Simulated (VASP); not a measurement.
The system is ScF3.

```
Sc F
1.0
     4.01245    0.00000    0.00000
     0.00000    4.01245    0.00000
     0.00000    0.00000    4.01245
Sc F
1 3
Direct
  0.00000 0.00000 0.00000
  0.00000 0.00000 0.50000
  0.00000 0.50000 0.00000
  0.50000 0.00000 0.00000
```

Program: VASP 6.6.1. Alike in all runs: potentials or basis VASP PAW PBE potentials, release 64 (Sc_sv, F); no spin polarisation; cell as given; k mesh 7 × 7 × 7; cutoff (eV) 520.

Problem. Order these runs on this cell by their band gap on the k mesh, lowest first.
A. level PBE; smearing gaussian 0.012 eV
B. level TPSS; smearing fermi-dirac 0.05 eV
C. level SCAN; smearing fermi-dirac 0.05 eV

Solution. A (6.35 eV), B (6.63 eV), C (7.13 eV).

Caveats: an odd mesh through Γ misses points on the zone boundary, where band edges often lie (some runs).

Timing: 3 timed runs behind this (inputs of 4 atoms) took 19 s to 3.1 min of wall time each, on one MPI rank of Intel Xeon 6975P-C (Granite Rapids). The hosts were shared, so the times are rough.
